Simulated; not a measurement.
Debugging a projected density of states of GaSb, space group I-4m2 (the DFT code, driven from Python).

Script `gasb_pdos.py`:
```python
'''Projected density of states of GaSb.'''

import dft as az
from ase import Atoms
import matplotlib.pyplot as plt
import numpy as np

atoms = Atoms(
    ['Ga', 'Sb'],
    scaled_positions=[
        [0.25, 0.75, 0.5],
        [0.0, 0.0, 0.0],
    ],
    cell=[
        [-2.753434, 2.753434, 1.590707],
        [2.753434, -2.753434, 1.590707],
        [2.753434, 2.753434, -1.590707],
    ],
    pbc=True,
)
system = az.Crystal.from_ase(atoms)

base = (
    system.calculation()
    .functional(az.Functional.PBESOL)
    .kpoints(8, 8, 8)
    .occupations('fixed')
    .scf(extra_bands=10)
    .density_of_states(projected=True, method='smearing', broadening_width=0.15, energy_step=0.1)
)
out = base.run(threads=1, backend='cpu')
r = out.report

dos = out.density_of_states()
energy = np.asarray(dos.energies_ev) - dos.fermi_ev
curves = {}
for site in out.projected_density_of_states().sites:
    for shell in site.shells:
        weight = sum(np.sum(curve.g_bin_mean_per_ev, axis=0) for curve in shell.curves)
        name = f'{site.species} {shell.label}'
        curves[name] = curves.get(name, 0) + weight

window = (energy > -6) & (energy < 6)
fig, ax = plt.subplots(figsize=(5.5, 3.5))
for name, g in curves.items():
    if g[window].max() > 0.05:
        ax.plot(energy[window], g[window], label=name, lw=1)
        print(f'{name:8s} peak {g[window].max():7.3f} states/eV at {energy[window][g[window].argmax()]:6.2f} eV')
ax.set(xlabel='E - E_F (eV)', ylabel='states/eV')
ax.legend(fontsize=7)
fig.tight_layout()
fig.savefig('pdos.png', dpi=100)
```

```console
$ python gasb_pdos.py
DeckWarning: basis.ecutwfc = 420 eV, auto-derived from the records' recommended cutoffs: set by Ga (normal level)
RunWarning: iter 1: σ=0 fill of 14 bands saw a band overlap (occupied 11.5931 eV > unoccupied 7.7655 eV) — on an unconverged iterate often a transient of an unconverged empty band; one that stands at the close is told there (band_overlap_at_count); if the run fails to converge, the spectrum is likely genuinely metallic at σ=0 — use a smearing of finite width or the tetrahedron method (which not every kind of run takes: see the entry of scf.occupations.method in the input reference), with at [...]
RunWarning: a fill by count may have filled part of one level: at k-index 45 the highest filled band, 8.118459 eV, and the lowest empty band, 8.118459 eV, stand 8.971e-13 eV apart, within the solve's uncertainty, 3.162e-4 eV. If they are one level, whatever splits it, however little, can move the result. A smearing (`scf.occupations.method` with a `width`) well over the split that the run's distortions make, where the deck can take one, can fill the level evenly. On an open shell (a free atom, [...]
RunWarning: the bands overlap at the fill by count (14 filled at each k-point of a channel): the highest filled level, 11.596122 eV at k-index 4, stands 3.8308 eV over the lowest empty one, 7.765365 eV at k-index 46, so that a fill of the lowest levels lies lower and no gap is reported. A metal, or a carrier in a host's bands, wants a smearing of finite width or the tetrahedron method (`scf.occupations.method`). A defect's level that its images broaden is meant whole, and this fill is then the [...]
Ga 4S    peak   0.191 states/eV at  -0.79 eV
Ga 4P    peak   0.985 states/eV at   3.31 eV
Sb 5S    peak   0.102 states/eV at  -5.79 eV
Sb 5P    peak   1.080 states/eV at  -3.49 eV
```
(Warnings from the package without file and line, shortened.)

The script ran to its end, but the result can't be trusted. Why?

The fault: fixed occupations, though the bands overlap at this level of theory. Mended:

```diff
--- before
+++ after
@@ -26,3 +26,3 @@
     .kpoints(8, 8, 8)
-    .occupations('fixed')
+    .occupations('fermi_dirac', width=0.1)
     .scf(extra_bands=10)
```

With that change:

```console
$ python gasb_pdos.py
DeckWarning: basis.ecutwfc = 420 eV, auto-derived from the records' recommended cutoffs: set by Ga (normal level)
Ga 4S    peak   0.541 states/eV at  -5.15 eV
Ga 4P    peak   0.980 states/eV at   5.15 eV
Sb 5S    peak   0.176 states/eV at  -5.15 eV
Sb 5P    peak   1.074 states/eV at  -1.65 eV
```
(Warnings from the package without file and line.)

Caveats:
- The mesh is modest for a metal, so energies can be off by several to tens of meV an atom and pressures by half a GPa or more; differences at equal mesh fare better.
- Peaks are the largest values inside the energy window taken; deeper bands lie outside it.
- The structure comes from a database of computed cells and needn't be a stable or known phase.
- Curves are summed over the cell's atoms. Only shells that the potentials hold have channels, so projections don't add up to the total, least of all where a shell is missing (p of most metals); heights and places of peaks move with the mesh.
- The density of states is complete only as far up as bands were computed.
- Timing: 7.8 s on 1 thread of Intel(R) Xeon(R) Processor @ 2.30GHz, on a shared host, peak memory 0.6 GiB.
